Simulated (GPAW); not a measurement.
# Ti (P6_3/mmc) in GPAW: further runs

Runs on Ti. Level: PBEsol. Tasks: relaxation of cell and atoms.

Program: GPAW 26.7.0. These are calculated values, not measurements. Logs are shortened: lines on timing, memory, paths and dates and some standing lists are left out, and cuts for length are marked. The log counts tension as positive stress, the text compression.

## (1) Starting point

It takes space group P6_3/mmc (No. 194, hexagonal). Conventional cell: a = 2.950 Å, b = 2.950 Å, c = 4.680 Å, α = 90.00°, β = 90.00°, γ = 120.00°. Ti (site symmetry -6m2) is surrounded by 12 Ti at 2.89 to 2.95 Å.

## (2) Relaxation of cell and atoms, PBEsol

Contents of run.py:

```python
from ase import Atoms
from ase.filters import FrechetCellFilter
from ase.io import write
from ase.optimize import BFGS
from gpaw import GPAW, PW, setup_paths

setup_paths.insert(0, '.')

atoms = Atoms(['Ti', 'Ti'],
              cell=[[2.95, 0.0, 0.0],
                    [-1.475, 2.5547749412, 0.0],
                    [0.0, 0.0, 4.68]],
              scaled_positions=[[0.6666666667, 0.3333333333, 0.75],
                                [0.3333333333, 0.6666666667, 0.25]],
              pbc=True)

calc = GPAW(mode=PW(600),
            xc='PBEsol',
            kpts={'size': (8, 8, 4), 'gamma': True},
            occupations={'name': 'fermi-dirac', 'width': 0.05},
            nbands=24,
            convergence={'density': 1e-05, 'forces': 0.0001},
            maxiter=150,
            txt='gpaw.txt')
atoms.calc = calc
opt = BFGS(FrechetCellFilter(atoms), trajectory='relax.traj', logfile='-')
done = opt.run(fmax=0.02, steps=60)
calc.write('gs.gpw')
write('result.traj', atoms)
print('Converged:', done)
print('Cell:', atoms.cell.cellpar().round(4))
print('Volume:', round(atoms.get_volume(), 4))
print(atoms.get_scaled_positions().round(5))
```

Potentials or basis: PAW data sets generated in the run's folder for this functional, pw.

The run is started by

```bash
> gpaw-setup -f PBEsol Ti
> OMP_NUM_THREADS=1 python run.py
```

gpaw.txt:

```text
__  _  _
 | _ |_)|_||  |
 |__||  | ||/\| - 26.7.0

Input parameters:
  mode=PW(ecut=600.0),
  convergence={'density': 1e-05, 'forces': 0.0001},
  kpts=MonkhorstPack(size=(8, 8, 4), gamma=True),
  maxiter=150,
  nbands=24,
  occupations=Occupations(name='fermi-dirac', width=0.05),
  xc=XC(name='PBEsol')

Diagonalizing LCAO Hamiltonian
Converting LCAO to pw mode

          Ti

        Ti

Atoms  # Å, Bohr magnetons
|   | symbol |         x |        y |        z |    initial magnetic moments |
|---|--------|-----------|----------|----------|-----------------------------|
| 0 |     Ti |  1.475000 | 0.851592 | 3.510000 | ( 0.0000,  0.0000,  0.0000) |
| 1 |     Ti | -0.000000 | 1.703183 | 1.170000 | ( 0.0000,  0.0000,  0.0000) |
[... 134 lines left out ...]
SCF iterations
|iter     | |      energy | eigst |  dens |force |
|---------|-|-------------|-------|-------|------|
|iter:   1| |  -14.857862 | -0.10 |       |      |
|iter:   2| |  -14.736050 | -2.52 | -1.21 |      |
|iter:   3| |  -14.328326 | -1.29 | -1.26 |      |
|iter:   4| |  -14.331384 | -3.36 | -1.96 |      |
|iter:   5| |  -14.333175c| -3.71 | -2.29 |      |
|iter:   6| |  -14.333222c| -5.59 | -3.34 |      |
|iter:   7| |  -14.333231c| -6.31 | -3.80 |      |
|iter:   8| |  -14.333231c| -8.13c| -4.69 |      |
|iter:   9| |  -14.333231c| -8.36c| -5.21c|      |
|iter:  10| |  -14.333231c| -8.62c| -5.61c|-3.29 |
|iter:  11| |  -14.333231c| -9.47c| -6.45c|-4.86c|

Converged in 11 steps
Energy contributions relative to reference atoms: (reference = -46395.495296)

Energy contributions:
  Kinetic:           7.655708
  Coulomb:          -8.087854
  Zero:              0.046948
  External:          0.000000
  Xc:              -13.942019
  Entropy:          -0.012030
  Spinorbit:         0.000000
  ----------------------------
  Free energy:     -14.339246
  Extrapolated:    -14.333231
[... 31 lines left out ...]
Stress tensor  # eV/Ang^3
|        x |        y |        z |
|----------|----------|----------|
| 0.038153 | 0.000000 | 0.000000 |
| 0.000000 | 0.038153 | 0.000000 |
| 0.000000 | 0.000000 | 0.043684 |

Forces  # eV/Ang
|       x |        y |        z |
|---------|----------|----------|
| 0.00000 | -0.00000 |  0.00001 |  # Ti   0
| 0.00000 |  0.00000 | -0.00001 |  # Ti   1

Interpolating wave functions to new cell

          Ti
[... 197 lines left out ...]
No gap
No difference between direct/indirect transitions

Stress tensor  # eV/Ang^3
|        x |         y |        z |
|----------|-----------|----------|
| 0.028605 | -0.000000 | 0.000000 |
| 0.000000 |  0.028605 | 0.000000 |
| 0.000000 |  0.000000 | 0.034121 |

Forces  # eV/Ang
|        x |       y |        z |
|----------|---------|----------|
|  0.00000 | 0.00000 | -0.00001 |  # Ti   0
| -0.00000 | 0.00000 |  0.00001 |  # Ti   1

Interpolating wave functions to new cell

          Ti

        Ti

Atoms  # Å, Bohr magnetons
|   | symbol |         x |        y |        z |    initial magnetic moments |
|---|--------|-----------|----------|----------|-----------------------------|
| 0 |     Ti |  1.447149 | 0.835512 | 3.431883 | ( 0.0000,  0.0000,  0.0000) |
| 1 |     Ti | -0.000000 | 1.671024 | 1.143961 | ( 0.0000,  0.0000,  0.0000) |

Unit cell  # Å
| periodic |         x |         y |         z |  lengths |     angles |
|----------|-----------|-----------|-----------|----------|------------|
|      yes |  2.894299 |  0.000000 | -0.000000 | 2.894299 |  90.000000 |
|      yes | -1.447149 |  2.506536 |  0.000000 | 2.894299 |  90.000000 |
|      yes |  0.000000 | -0.000000 |  4.575844 | 4.575844 | 120.000000 |

Number of symmetries: 12
Symmetry operations  # r_c * U_cc + t_c -> r_c
|    | kind |            matrix            |
|----|------|------------------------------|
|  0 |  σ   |  1, 1, 0,  0,-1, 0,  0, 0, 1 |
|  1 |  S6  |  1, 1, 0, -1, 0, 0,  0, 0,-1 |
|  2 |  E   |  1, 0, 0,  0, 1, 0,  0, 0, 1 |
|  3 |  C2  |  1, 0, 0, -1,-1, 0,  0, 0,-1 |
|  4 |  C2  |  0, 1, 0,  1, 0, 0,  0, 0,-1 |
|  5 |  C3  |  0, 1, 0, -1,-1, 0,  0, 0, 1 |
|  6 |  S6  |  0,-1, 0,  1, 1, 0,  0, 0,-1 |
|  7 |  σ   |  0,-1, 0, -1, 0, 0,  0, 0, 1 |
|  8 |  σ   | -1, 0, 0,  1, 1, 0,  0, 0, 1 |
[... 171 lines left out ...]
Stress tensor  # eV/Ang^3
|         x |         y |        z |
|-----------|-----------|----------|
| -0.003293 | -0.000000 | 0.000000 |
| -0.000000 | -0.003293 | 0.000000 |
|  0.000000 |  0.000000 | 0.000701 |

Forces  # eV/Ang
|       x |       y |        z |
|---------|---------|----------|
| 0.00000 | 0.00000 |  0.00005 |  # Ti   0
| 0.00000 | 0.00000 | -0.00005 |  # Ti   1

Interpolating wave functions to new cell

          Ti

        Ti

Atoms  # Å, Bohr magnetons
|   | symbol |         x |        y |        z |    initial magnetic moments |
|---|--------|-----------|----------|----------|-----------------------------|
| 0 |     Ti |  1.448489 | 0.836286 | 3.433891 | ( 0.0000,  0.0000,  0.0000) |
| 1 |     Ti | -0.000000 | 1.672571 | 1.144630 | ( 0.0000,  0.0000,  0.0000) |

Unit cell  # Å
| periodic |         x |         y |        z |  lengths |     angles |
|----------|-----------|-----------|----------|----------|------------|
|      yes |  2.896979 |  0.000000 | 0.000000 | 2.896979 |  90.000000 |
|      yes | -1.448489 |  2.508857 | 0.000000 | 2.896979 |  90.000000 |
|      yes |  0.000000 | -0.000000 | 4.578520 | 4.578520 | 120.000000 |

Number of symmetries: 12
Symmetry operations  # r_c * U_cc + t_c -> r_c
|    | kind |            matrix            |
|----|------|------------------------------|
|  0 |  σ   |  1, 1, 0,  0,-1, 0,  0, 0, 1 |
|  1 |  S6  |  1, 1, 0, -1, 0, 0,  0, 0,-1 |
|  2 |  E   |  1, 0, 0,  0, 1, 0,  0, 0, 1 |
|  3 |  C2  |  1, 0, 0, -1,-1, 0,  0, 0,-1 |
|  4 |  C2  |  0, 1, 0,  1, 0, 0,  0, 0,-1 |
|  5 |  C3  |  0, 1, 0, -1,-1, 0,  0, 0, 1 |
|  6 |  S6  |  0,-1, 0,  1, 1, 0,  0, 0,-1 |
|  7 |  σ   |  0,-1, 0, -1, 0, 0,  0, 0, 1 |
|  8 |  σ   | -1, 0, 0,  1, 1, 0,  0, 0, 1 |
[... 169 lines left out ...]
Stress tensor  # eV/Ang^3
|         x |         y |        z |
|-----------|-----------|----------|
| -0.001326 |  0.000000 | 0.000000 |
|  0.000000 | -0.001326 | 0.000000 |
|  0.000000 |  0.000000 | 0.002391 |

Forces  # eV/Ang
|       x |        y |        z |
|---------|----------|----------|
| 0.00000 | -0.00000 | -0.00001 |  # Ti   0
| 0.00000 |  0.00000 |  0.00001 |  # Ti   1

Interpolating wave functions to new cell

          Ti

        Ti

Atoms  # Å, Bohr magnetons
|   | symbol |         x |        y |        z |    initial magnetic moments |
|---|--------|-----------|----------|----------|-----------------------------|
| 0 |     Ti |  1.449039 | 0.836603 | 3.433019 | ( 0.0000,  0.0000,  0.0000) |
| 1 |     Ti | -0.000000 | 1.673206 | 1.144339 | ( 0.0000,  0.0000,  0.0000) |

Unit cell  # Å
| periodic |         x |         y |        z |  lengths |     angles |
|----------|-----------|-----------|----------|----------|------------|
|      yes |  2.898078 | -0.000000 | 0.000000 | 2.898078 |  90.000000 |
|      yes | -1.449039 |  2.509809 | 0.000000 | 2.898078 |  90.000000 |
|      yes |  0.000000 |  0.000000 | 4.577358 | 4.577358 | 120.000000 |

Number of symmetries: 12
Symmetry operations  # r_c * U_cc + t_c -> r_c
|    | kind |            matrix            |
|----|------|------------------------------|
|  0 |  σ   |  1, 1, 0,  0,-1, 0,  0, 0, 1 |
|  1 |  S6  |  1, 1, 0, -1, 0, 0,  0, 0,-1 |
|  2 |  E   |  1, 0, 0,  0, 1, 0,  0, 0, 1 |
|  3 |  C2  |  1, 0, 0, -1,-1, 0,  0, 0,-1 |
|  4 |  C2  |  0, 1, 0,  1, 0, 0,  0, 0,-1 |
|  5 |  C3  |  0, 1, 0, -1,-1, 0,  0, 0, 1 |
|  6 |  S6  |  0,-1, 0,  1, 1, 0,  0, 0,-1 |
|  7 |  σ   |  0,-1, 0, -1, 0, 0,  0, 0, 1 |
|  8 |  σ   | -1, 0, 0,  1, 1, 0,  0, 0, 1 |
[... 188 lines left out ...]
Atoms  # Å, Bohr magnetons
|   | symbol |         x |        y |        z |    initial magnetic moments |
|---|--------|-----------|----------|----------|-----------------------------|
| 0 |     Ti |  1.450675 | 0.837548 | 3.427202 | ( 0.0000,  0.0000,  0.0000) |
| 1 |     Ti | -0.000000 | 1.675095 | 1.142399 | ( 0.0000,  0.0000,  0.0000) |

Unit cell  # Å
| periodic |         x |        y |         z |  lengths |     angles |
|----------|-----------|----------|-----------|----------|------------|
|      yes |  2.901350 | 0.000000 | -0.000000 | 2.901350 |  90.000000 |
|      yes | -1.450675 | 2.512643 |  0.000000 | 2.901350 |  90.000000 |
|      yes |  0.000000 | 0.000000 |  4.569601 | 4.569601 | 120.000000 |

Number of symmetries: 12
Symmetry operations  # r_c * U_cc + t_c -> r_c
|    | kind |            matrix            |
|----|------|------------------------------|
|  0 |  σ   |  1, 1, 0,  0,-1, 0,  0, 0, 1 |
|  1 |  S6  |  1, 1, 0, -1, 0, 0,  0, 0,-1 |
|  2 |  E   |  1, 0, 0,  0, 1, 0,  0, 0, 1 |
|  3 |  C2  |  1, 0, 0, -1,-1, 0,  0, 0,-1 |
|  4 |  C2  |  0, 1, 0,  1, 0, 0,  0, 0,-1 |
|  5 |  C3  |  0, 1, 0, -1,-1, 0,  0, 0, 1 |
|  6 |  S6  |  0,-1, 0,  1, 1, 0,  0, 0,-1 |
|  7 |  σ   |  0,-1, 0, -1, 0, 0,  0, 0, 1 |
|  8 |  σ   | -1, 0, 0,  1, 1, 0,  0, 0, 1 |
[... 113 lines left out ...]
SCF iterations
|iter     | |      energy | eigst |  dens |force |
|---------|-|-------------|-------|-------|------|
|iter:   1| |  -14.365330 | -2.44 |       |      |
|iter:   2| |  -14.365319 | -4.64 | -2.89 |      |
|iter:   3| |  -14.365195c| -5.02 | -2.92 |      |
|iter:   4| |  -14.365195c| -6.43 | -3.69 |      |
|iter:   5| |  -14.365195c| -7.55c| -4.14 |      |
|iter:   6| |  -14.365195c| -7.59c| -4.51 |      |
|iter:   7| |  -14.365195c| -8.43c| -5.51c|      |
|iter:   8| |  -14.365195c| -9.06c| -5.93c|-3.76 |
|iter:   9| |  -14.365195c| -9.68c| -6.40c|-4.01c|

Converged in 9 steps
Energy contributions relative to reference atoms: (reference = -46395.495296)

Energy contributions:
  Kinetic:          12.152876
  Coulomb:         -11.305233
  Zero:              0.042660
  External:          0.000000
  Xc:              -15.250281
  Entropy:          -0.010435
  Spinorbit:         0.000000
  ----------------------------
  Free energy:     -14.370413
  Extrapolated:    -14.365195
[... 31 lines left out ...]
Stress tensor  # eV/Ang^3
|         x |         y |        z |
|-----------|-----------|----------|
|  0.000436 | -0.000000 | 0.000000 |
| -0.000000 |  0.000436 | 0.000000 |
|  0.000000 |  0.000000 | 0.001244 |

Forces  # eV/Ang
|        x |       y |        z |
|----------|---------|----------|
|  0.00000 | 0.00000 | -0.00001 |  # Ti   0
| -0.00000 | 0.00000 |  0.00001 |  # Ti   1

Interpolating wave functions to new cell

          Ti
[... 196 lines left out ...]
No gap
No difference between direct/indirect transitions

Stress tensor  # eV/Ang^3
|        x |         y |        z |
|----------|-----------|----------|
| 0.000275 |  0.000000 | 0.000000 |
| 0.000000 |  0.000275 | 0.000000 |
| 0.000000 | -0.000000 | 0.000350 |

Forces  # eV/Ang
|        x |        y |        z |
|----------|----------|----------|
|  0.00000 | -0.00000 |  0.00001 |  # Ti   0
| -0.00000 |  0.00000 | -0.00001 |  # Ti   1

# Writing to gs.gpw (mode='')
```

Wall time 4 min (1 thread of Intel Xeon at 2.50GHz (Skylake/Cascade Lake), shared host); peak memory 0.26 GiB.

Results:

```yaml
Free_energy: -14.3703 eV
Relaxed_volume: 16.65 Å³/atom
Relaxed_cell: a = 2.902 Å, b = 2.902 Å, c = 4.566 Å, α = 90.00°, β = 90.00°, γ = 120.00°
Space_group_after_relaxing_to_0.05_Å: P6_3/mmc (No. 194)
Energy_gained_by_relaxing: 16.0 meV/atom
Ionic_steps: 7
Pressure_after_relaxing: 0.0 GPa
Band_gap_on_the_k_mesh: none (metal or under the smearing width)
```

The path:
| step | energy change (eV) | largest force (eV/Å) | pressure (GPa) | volume (Å³) |
| --- | --- | --- | --- | --- |
| 1 | 0.0000 | 0.0000 | -6.41 | 35.27 |
| 2 | -0.0159 | 0.0000 | -4.88 | 34.74 |
| 3 | -0.0309 | 0.0001 | 0.31 | 33.20 |
| 4 | -0.0314 | 0.0000 | 0.01 | 33.28 |
| 5 | -0.0316 | 0.0000 | -0.05 | 33.29 |
| 6 | -0.0320 | 0.0000 | -0.11 | 33.31 |
| 7 | -0.0319 | 0.0000 | -0.05 | 33.30 |

Final structure:
```
CELL_PARAMETERS angstrom
2.90167 0.00000 0.00000
-1.45083 2.51292 0.00000
0.00000 0.00000 4.56626
ATOMIC_POSITIONS crystal
Ti 0.66667 0.33333 0.75000
Ti 0.33333 0.66667 0.25000
```

Caveat: the real-space grid changes only in steps as the cell moves.

(Part 1 of 3 ends here.)
